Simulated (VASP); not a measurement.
# In11P12 (a cell with a defect) in VASP: further runs, part 2 of 2

VASP 6.6.1. Earlier steps stand in the parts before.

## 5. Single point, PBEsol, collinear spin, ferromagnetic start

INCAR reads:

```
ALGO = All ; EDIFF = 1E-5
ENCUT = 350 ; GGA = PS
ISIF = 2 ; ISMEAR = 0
ISPIN = 2 ; ISYM = 0
KPAR = 2 ; LASPH = True
LCHARG = False ; LORBIT = 11
LREAL = Auto ; LWAVE = False
MAGMOM = 0 0 0 0 0 0 0 0 0 0 0 0.5 0.5 0.5 0 0 0 0 0 0.5 0 0 0 ; NBANDS = 122
NELECT = 204.0 ; NELM = 120
PREC = Accurate ; SIGMA = 0.03
```

KPOINTS reads:

```
k-points
0
Gamma
  2 2 2
```

POSCAR reads:

```
In11P12
1.0
    0.0000000000      8.8030500000      8.8030500000
    5.8687000000      0.0000000000      5.8687000000
    5.8687000000      5.8687000000      0.0000000000
In P
11 12
Direct
    0.0000000000      0.0000000000      0.5000000000
    0.0000000000      0.5000000000      0.0000000000
    0.0000000000      0.5000000000      0.5000000000
    0.3333330000      0.0000000000      0.0000000000
    0.3333330000      0.0000000000      0.5000000000
    0.3333330000      0.5000000000      0.0000000000
    0.3333330000      0.5000000000      0.5000000000
    0.6666670000      0.0000000000      0.0000000000
    0.6666670000      0.0000000000      0.5000000000
    0.6666670000      0.5000000000      0.0000000000
    0.6666670000      0.5000000000      0.5000000000
    0.0833333333      0.1250000000      0.1250000000
    0.0833333333      0.1250000000      0.6250000000
    0.0833333333      0.6250000000      0.1250000000
    0.0833333333      0.6250000000      0.6250000000
    0.4166663333      0.1250000000      0.1250000000
    0.4166663333      0.1250000000      0.6250000000
    0.4166663333      0.6250000000      0.1250000000
    0.4166663333      0.6250000000      0.6250000000
    0.7500003333      0.1250000000      0.1250000000
    0.7500003333      0.1250000000      0.6250000000
    0.7500003333      0.6250000000      0.1250000000
    0.7500003333      0.6250000000      0.6250000000
```

Started as:

```console
> cat potpaw_PBE.64/In_d/POTCAR potpaw_PBE.64/P/POTCAR > POTCAR
> mpirun -np 4 vasp_std > vasp.out
```

Wall time 7.7 min (4 MPI ranks of Intel Xeon Platinum 8375C at 2.90GHz (Ice Lake), shared host); peak memory 0.85 GiB.

The run converged. Its results:

| Property | Result |
| --- | --- |
| Free energy | -97.5038 eV |
| Largest force | 0.540 eV/Å |
| Band gap on the k mesh | none (metal or under the smearing width) |
| Net moment | 1.26 μB per cell |
| Site moments | In +0.01, +0.00, -0.00; P +0.17, -0.00, +0.03, +0.01, +0.00, +0.06 μB |
| Valence electrons inside the program's atomic spheres | In 11.51, 11.52; P 2.46, 2.52, 2.51, 2.47 |

Forces on the atoms (eV/Å):
```
In  -0.008 -0.015  0.373
In  -0.008  0.373 -0.015
In  -0.370  0.007  0.007
In   0.311 -0.216 -0.216
In   0.219 -0.316 -0.153
In   0.219 -0.153 -0.316
In  -0.018 -0.053 -0.053
In   0.383  0.242  0.242
In  -0.275 -0.358  0.298
In  -0.275  0.298 -0.357
In  -0.046  0.020  0.020
P   -0.245 -0.192 -0.192
P    0.165  0.275 -0.158
P    0.165 -0.158  0.275
P    0.045 -0.030 -0.030
P   -0.222  0.073  0.073
P    0.061  0.085 -0.059
P    0.061 -0.059  0.085
P   -0.059  0.061  0.061
P   -0.150  0.162  0.162
P   -0.022  0.022 -0.074
P   -0.022 -0.074  0.022
P    0.090  0.005  0.005
```

Levels at points of the mesh, in eV from the Fermi level:
Spin up:
```tsv
k point	band 99	band 100	band 101	band 102	band 103	band 104	band 105	band 106	band 107	band 108
(0.00, 0.00, 0.00)	-0.55	-0.55	0.03	0.04	0.08	0.47	1.21	1.24	1.30	1.60
(0.50, 0.00, 0.00)	-0.64	-0.50	-0.49	-0.05	-0.03	1.14	1.23	1.43	1.53	1.59
(0.00, 0.50, 0.00)	-0.90	-0.84	-0.82	-0.19	-0.12	1.39	1.74	2.13	2.16	2.19
(0.00, 0.00, 0.50)	-0.90	-0.84	-0.82	-0.19	-0.12	1.39	1.74	2.13	2.16	2.19
(0.50, 0.00, 0.50)	-1.17	-1.05	-0.90	-0.43	-0.22	2.12	2.16	2.29	2.37	2.48
(0.50, 0.50, 0.00)	-1.17	-1.05	-0.90	-0.43	-0.22	2.12	2.16	2.29	2.37	2.48
(0.00, 0.50, 0.50)	-1.12	-1.12	-0.79	-0.29	-0.17	1.82	1.96	2.12	2.23	2.31
(0.50, 0.50, 0.50)	-1.02	-0.96	-0.80	-0.31	-0.25	1.93	2.03	2.18	2.31	2.62
```
Spin down:
```
           k point  band 97  band 98  band 99  band 100  band 101  band 102  band 103  band 104  band 105  band 106
(0.00, 0.00, 0.00)    -0.98    -0.76    -0.47     -0.46      0.18      0.42      0.43      0.51      1.24      1.25
(0.50, 0.00, 0.00)    -0.97    -0.91    -0.50     -0.48     -0.47      0.37      0.38      1.15      1.25      1.45
(0.00, 0.50, 0.00)    -1.11    -1.03    -0.80     -0.78     -0.61      0.07      0.25      1.42      1.77      2.13
(0.00, 0.00, 0.50)    -1.11    -1.03    -0.80     -0.78     -0.61      0.07      0.25      1.42      1.77      2.13
(0.50, 0.00, 0.50)    -1.31    -1.13    -1.02     -0.86     -0.74     -0.22      0.21      2.13      2.17      2.30
(0.50, 0.50, 0.00)    -1.31    -1.13    -1.02     -0.86     -0.74     -0.22      0.21      2.13      2.17      2.30
(0.00, 0.50, 0.50)    -1.20    -1.07    -0.97     -0.89     -0.74     -0.04      0.25      1.85      1.98      2.13
(0.50, 0.50, 0.50)    -1.27    -1.09    -0.91     -0.72     -0.64     -0.15      0.19      1.96      2.05      2.21
```

Caveat: the k mesh is coarse (spacing up to 0.46 Å⁻¹), so the values aren't converged; the cell is charged against a uniform background, so pressure and absolute levels hang on convention; the PAW data sets were made with another functional, which shifts forces and pressure a little.

## 6. Single point, PBEsol, collinear spin, ferromagnetic start

INCAR reads:

```
ALGO = Normal ; EDIFF = 1E-5
ENCUT = 350 ; GGA = PS
ISIF = 2 ; ISMEAR = 0
ISPIN = 2 ; KPAR = 2
LASPH = True ; LCHARG = False
LORBIT = 11 ; LREAL = Auto
LWAVE = False ; MAGMOM = 0 0 0 0 0 0 0 0 0 0 0 0.5 0.5 0.5 0 0 0 0 0 0.5 0 0 0
NBANDS = 122 ; NELECT = 204.0
NELM = 120 ; NUPDOWN = 2
PREC = Accurate ; SIGMA = 0.03
```

KPOINTS is that of step 5.

POSCAR is that of step 5.

Potentials or basis: VASP PAW PBE potentials, release 64 (In_d, P).

Started as:

```console
> cat potpaw_PBE.64/In_d/POTCAR potpaw_PBE.64/P/POTCAR > POTCAR
> mpirun -np 4 vasp_std > vasp.out
```

OUTCAR:

```text
EDIFF = 1E-5
   ENCUT = 350
   GGA = PS
   ISIF = 2
   ISMEAR = 0
   ISPIN = 2
   LASPH = True
   LORBIT = 11
   LREAL = Auto
   NELECT = 204.0
   NELM = 120
   NUPDOWN = 2
   PREC = Accurate

 ion  position               nearest neighbor table
   1  0.000  0.000  0.500-  21 2.54  13 2.54  15 2.54  12 2.54
   2  0.000  0.500  0.000-  22 2.54  14 2.54  15 2.54  12 2.54
   3  0.000  0.500  0.500-  23 2.54  15 2.54  13 2.54  14 2.54
   4  0.333  0.000  0.000-  12 2.54  16 2.54  17 2.54  18 2.54
   5  0.333  0.000  0.500-  13 2.54  17 2.54  16 2.54  19 2.54
   6  0.333  0.500  0.000-  14 2.54  18 2.54  16 2.54  19 2.54
   7  0.333  0.500  0.500-  15 2.54  19 2.54  18 2.54  17 2.54
   8  0.667  0.000  0.000-  20 2.54  21 2.54  22 2.54  16 2.54
   9  0.667  0.000  0.500-  21 2.54  20 2.54  23 2.54  17 2.54
  10  0.667  0.500  0.000-  22 2.54  20 2.54  23 2.54  18 2.54
  11  0.667  0.500  0.500-  23 2.54  22 2.54  21 2.54  19 2.54
  12  0.083  0.125  0.125-   4 2.54   2 2.54   1 2.54
  13  0.083  0.125  0.625-   5 2.54   1 2.54   3 2.54
  14  0.083  0.625  0.125-   6 2.54   2 2.54   3 2.54
  15  0.083  0.625  0.625-   7 2.54   3 2.54   1 2.54   2 2.54
  16  0.417  0.125  0.125-   4 2.54   5 2.54   6 2.54   8 2.54
  17  0.417  0.125  0.625-   5 2.54   4 2.54   7 2.54   9 2.54
  18  0.417  0.625  0.125-   6 2.54   4 2.54   7 2.54  10 2.54
  19  0.417  0.625  0.625-   7 2.54   6 2.54   5 2.54  11 2.54
  20  0.750  0.125  0.125-   8 2.54   9 2.54  10 2.54
  21  0.750  0.125  0.625-   1 2.54   9 2.54   8 2.54  11 2.54
  22  0.750  0.625  0.125-   2 2.54  10 2.54   8 2.54  11 2.54
  23  0.750  0.625  0.625-   3 2.54  11 2.54  10 2.54   9 2.54

  LATTYP: Found a face centered orthorhombic cell.
 ALAT       =     8.2995951335
 B/A-ratio  =     1.7320508076
 C/A-ratio  =     2.4494897428

  Lattice vectors:

 A1 = (   0.0000000000,   8.8030500000,   8.8030500000)
[... 229 lines left out ...]
      3      -9.9024      1.00000
      4      -9.8669      1.00000
      5      -9.8654      1.00000
      6      -9.8326      1.00000
[... 691 lines left out ...]
    113       8.0768      0.00000
    114       8.1204      0.00000
 Fermi energy:         4.5472648713

 spin component 2

 k-point     1 :       0.0000    0.0000    0.0000
  band No.  band energies     occupation
      1      -9.9386      1.00000
      2      -9.9141      1.00000
      3      -9.8997      1.00000
      4      -9.8661      1.00000
      5      -9.8647      1.00000
      6      -9.8275      1.00000
[... 691 lines left out ...]
    113       8.1159      0.00000
    114       8.1731      0.00000
 [bands above 114 left out]

------------------------ aborting loop because EDIFF is reached ----------------------------------------

  FORCE on cell =-STRESS in cart. coord.  units (eV):
  Direction    XX          YY          ZZ          XY          YZ          ZX
  --------------------------------------------------------------------------------------
  -------------------------------------------------------------------------------------
  Total        8.0166520      7.8893381      7.8893381      0.4179672     -0.5806496      0.4179671
  in kB       21.1814961     20.8451088     20.8451088      1.1043476     -1.5341851      1.1043474
  external PRESSURE =      20.9572379 kB  Pullay stress =       0.0000000 kB

 VOLUME and BASIS-vectors are now :
 -----------------------------------------------------------------------------
  energy-cutoff  :      350.00
  volume of cell :      606.38
      direct lattice vectors                 reciprocal lattice vectors
     0.000000000  8.803050000  8.803050000    -0.056798496  0.056798496  0.056798496
     5.868700000  0.000000000  5.868700000     0.085197744 -0.085197744  0.085197744
     5.868700000  5.868700000  0.000000000     0.085197744  0.085197744 -0.085197744

 POSITION                                       TOTAL-FORCE (eV/Angst)
 -----------------------------------------------------------------------------------
      2.93435      2.93435      0.00000        -0.026582      0.015807      0.396771
      2.93435      0.00000      2.93435        -0.026582      0.396771      0.015807
      5.86870      2.93435      2.93435        -0.410819      0.032278      0.032278
      0.00000      2.93435      2.93435         0.294008     -0.221856     -0.221856
      2.93435      5.86870      2.93435         0.225822     -0.311971     -0.177286
      2.93435      2.93435      5.86870         0.225822     -0.177286     -0.311971
[... 15 lines left out ...]
      4.40152      7.33588     10.27023        -0.015057     -0.066999      0.016483
      7.33587     10.27023     10.27023         0.090451     -0.002933     -0.002933
 -----------------------------------------------------------------------------------
    total drift:                                0.035596      0.003771      0.003770

  FREE ENERGIE OF THE ION-ELECTRON SYSTEM (eV)
  ---------------------------------------------------
  free  energy   TOTEN  =       -97.4483743100 eV

  energy  without entropy=      -97.4461991144  energy(sigma->0) =      -97.44728671

 total charge

# of ion       s       p       d       tot
------------------------------------------
    1        0.833   0.780   9.898  11.511
    2        0.833   0.780   9.898  11.511
    3        0.832   0.780   9.899  11.510
    4        0.835   0.784   9.898  11.517
    5        0.830   0.783   9.899  11.512
    6        0.830   0.783   9.899  11.512
[... 15 lines left out ...]
   22        1.024   1.495   0.000   2.519
   23        1.023   1.495   0.000   2.518
--------------------------------------------------
tot         21.581  26.171 108.891 156.643

 magnetization (x)

# of ion       s       p       d       tot
------------------------------------------
    1       -0.005   0.004   0.008   0.007
    2       -0.005   0.004   0.008   0.007
    3       -0.005   0.004   0.007   0.006
    4       -0.003   0.006   0.006   0.009
    5       -0.002  -0.001   0.005   0.002
    6       -0.002  -0.001   0.005   0.002
[... 15 lines left out ...]
   22       -0.000   0.003   0.000   0.002
   23       -0.000   0.000   0.000   0.000
--------------------------------------------------
tot          0.017   0.905   0.049   0.971
```

OSZICAR:

```text
N       E                     dE             d eps       ncg     rms          rms(c)
DAV:   1     0.193436122384E+04    0.19344E+04   -0.70320E+04  2984   0.145E+03
DAV:   2     0.221083865862E+03   -0.17133E+04   -0.16696E+04  2936   0.422E+02
DAV:   3    -0.768533435144E+02   -0.29794E+03   -0.28413E+03  3340   0.200E+02
DAV:   4    -0.101073426508E+03   -0.24220E+02   -0.23889E+02  3600   0.546E+01
DAV:   5    -0.102000772057E+03   -0.92735E+00   -0.92476E+00  3920   0.992E+00    0.204E+01
DAV:   6    -0.978063768785E+02    0.41944E+01   -0.93282E+00  3824   0.187E+01    0.105E+01
DAV:   7    -0.974839565507E+02    0.32242E+00   -0.41604E+00  4432   0.655E+00    0.376E+00
DAV:   8    -0.974459540310E+02    0.38003E-01   -0.45642E-01  4112   0.355E+00    0.297E+00
DAV:   9    -0.974490936471E+02   -0.31396E-02   -0.58594E-02  4120   0.765E-01    0.148E+00
DAV:  10    -0.974475948122E+02    0.14988E-02   -0.32247E-02  3880   0.114E+00    0.583E-01
DAV:  11    -0.974481661454E+02   -0.57133E-03   -0.42653E-03  3560   0.323E-01    0.187E-01
DAV:  12    -0.974482712993E+02   -0.10515E-03   -0.14368E-03  4008   0.191E-01    0.811E-02
DAV:  13    -0.974483333355E+02   -0.62036E-04   -0.18275E-04  3584   0.474E-02    0.623E-02
DAV:  14    -0.974483700528E+02   -0.36717E-04   -0.32404E-05  2592   0.252E-02    0.201E-02
DAV:  15    -0.974483743100E+02   -0.42572E-05   -0.11475E-05  2032   0.199E-02
   1 F= -.97448374E+02 E0= -.97447287E+02  d E =-.217520E-02  mag=     2.0000
```

Run time: 5.3 min. Hardware: 4 MPI ranks of Intel Xeon Platinum 8375C at 2.90GHz (Ice Lake), shared host; peak memory 0.53 GiB.

Results:

- Free energy: -97.4484 eV
- Largest force: 0.430 eV/Å
- Net moment: 2.00 μB per cell
- Site moments: In +0.01, +0.00; P +0.23, +0.22, +0.01, +0.05, +0.02, +0.00, +0.16 μB
- Valence electrons inside the program's atomic spheres: In 11.51, 11.52; P 2.46, 2.52, 2.47

Forces in eV/Å, atoms in the order of the input:
```
In  -0.027  0.016  0.397
In  -0.027  0.397  0.016
In  -0.411  0.032  0.032
In   0.294 -0.222 -0.222
In   0.226 -0.312 -0.177
In   0.226 -0.177 -0.312
In   0.017 -0.066 -0.066
In   0.254  0.190  0.190
In  -0.208 -0.240  0.238
In  -0.208  0.238 -0.240
In  -0.040  0.008  0.008
P   -0.158 -0.180 -0.180
P    0.161  0.208 -0.173
P    0.161 -0.173  0.208
P    0.036 -0.029 -0.029
P   -0.188  0.118  0.118
P    0.012  0.062 -0.015
P    0.012 -0.015  0.062
P   -0.064  0.068  0.068
P   -0.130  0.132  0.132
P   -0.015  0.016 -0.067
P   -0.015 -0.067  0.016
P    0.090 -0.003 -0.003
```

Caveat: the k mesh is coarse (spacing up to 0.46 Å⁻¹), so the values aren't converged; the cell is charged against a uniform background, so pressure and absolute levels hang on convention; the PAW data sets were made with another functional, which shifts forces and pressure a little; the total moment is fixed, so each spin has its own Fermi level.

## 7. Summary

| spin | fixed moment (μB) | gap on the mesh (eV) | moment (μB) | largest force (eV/Å) |
| --- | --- | --- | --- | --- |
| collinear, ferromagnetic start | - | none | 1.26 | 0.54 |
| off | - | none | - | 0.58 |
| collinear, ferromagnetic start | 2 | - | 2.00 | 0.43 |

Alike in all rows: task single point; level PBEsol; potentials or basis VASP PAW PBE potentials, release 64 (In_d, P); cell as given; k mesh 2 × 2 × 2; cutoff (eV) 350; smearing gaussian 0.03 eV; the mesh is coarse, so values aren't converged.

Caveats: all runs use coarse meshes; the cell is charged against a uniform background, so pressure and absolute levels hang on convention; the PAW data sets were made with another functional, which shifts forces and pressure a little; the total moment is fixed, so each spin has its own Fermi level (some runs).

Total energies depend on the potentials used, so only differences within one code and one set of settings carry meaning.
